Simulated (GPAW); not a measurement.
MnAu:

```
Au Mn
1.0
     6.41552    0.00000    0.00000
     0.00000    3.20776    0.00000
     0.00000    0.00000    3.20776
Au Mn
2 2
Direct
  0.00000 0.00000 0.00000
  0.50000 0.00000 0.00000
  0.25000 0.50000 0.50000
  0.75000 0.50000 0.50000
```

The cell comes from a database or a generator and needn't be the stable form of this composition.

Base run:

* Program: GPAW 26.7.0
* Functional: LDA
* Potentials or basis: the program's PAW data sets (release 1.2.1) made for this functional
* Cutoff: 600 eV
* Basis: pw
* k mesh: 4 × 8 × 8
* Occupations: fermi-dirac, width 0.05 eV
* Spin: collinear spin, antiferromagnetic start
* Starting moments: [0.0, 0.0, 4.0, -4.0] μB

Its results: band gap on the k mesh none (metal or under the smearing width); pressure -10.9 GPa.

Question: The run is repeated on the same cell with these changes: spin from collinear spin, antiferromagnetic start to no spin polarisation. What comes out?

Answer: Band gap on the k mesh none (metal or under the smearing width); pressure -27.5 GPa.

Caveats: with these Cu and Au data sets, volumes or pressures lay over 1.5 % or 2 GPa off other programs in two to four cells of ten.

Of two timed runs behind this (LDA single point; inputs of 4 atoms), the shorter took 1.7 min of wall time and the longer 3.3 min, on one thread of Arm Neoverse V2. The hosts were shared with other jobs.
